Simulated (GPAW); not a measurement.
A run of GPAW 26.7.0 is set up as follows.

Contents of run.py:

```python
from ase import Atoms
from ase.filters import FrechetCellFilter
from ase.io import write
from ase.optimize import BFGS
from gpaw import GPAW, PW, setup_paths

setup_paths.insert(0, '.')

atoms = Atoms(['W', 'C'],
              cell=[[2.9065, 0.0, 0.0],
                    [-1.45325, 2.5171028361, 0.0],
                    [0.0, 0.0, 2.8366]],
              scaled_positions=[[0.0, 0.0, 0.0],
                                [0.6666666667, 0.3333333333, 0.5]],
              pbc=True)

calc = GPAW(mode=PW(800),
            xc='PBEsol',
            kpts={'size': (9, 9, 8), 'gamma': True},
            occupations={'name': 'fermi-dirac', 'width': 0.05},
            nbands=19,
            convergence={'density': 1e-05, 'forces': 0.0001},
            maxiter=150,
            txt='gpaw.txt')
atoms.calc = calc
opt = BFGS(FrechetCellFilter(atoms), trajectory='relax.traj', logfile='-')
done = opt.run(fmax=0.02, steps=60)
calc.write('gs.gpw')
write('result.traj', atoms)
print('Converged:', done)
print('Cell:', atoms.cell.cellpar().round(4))
print('Volume:', round(atoms.get_volume(), 4))
print(atoms.get_scaled_positions().round(5))
```

Potentials or basis: PAW data sets generated in the run's folder for this functional, pw.

Run with:

```bash
$ gpaw-setup -f PBEsol C W
$ OMP_NUM_THREADS=1 python run.py
```

Estimate the space group after relaxing (to 0.05 Å).

P-6m2 (No. 187).

Predict the band gap on the k mesh.

none (metal or under the smearing width).

What does it give for the relaxed cell?

a = 2.898 Å, b = 2.898 Å, c = 2.825 Å, α = 90.00°, β = 90.00°, γ = 120.00°.

Step by step:
| step | energy change (eV) | largest force (eV/Å) | pressure (GPa) | volume (Å³) |
| --- | --- | --- | --- | --- |
| 1 | 0.0000 | 0.0000 | -3.92 | 20.75 |
| 2 | -0.0019 | 0.0000 | -1.73 | 20.64 |
| 3 | -0.0022 | 0.0000 | 0.02 | 20.55 |

Caveat: the real-space grid changes only in steps as the cell moves. The run has no spin-orbit coupling, so splittings on W are missing.

The PBEsol cell relaxation behind this (2 atoms in its input) needed 44 s of wall time on one thread of Arm Neoverse V2. The host was shared with other jobs, which can slow a run.
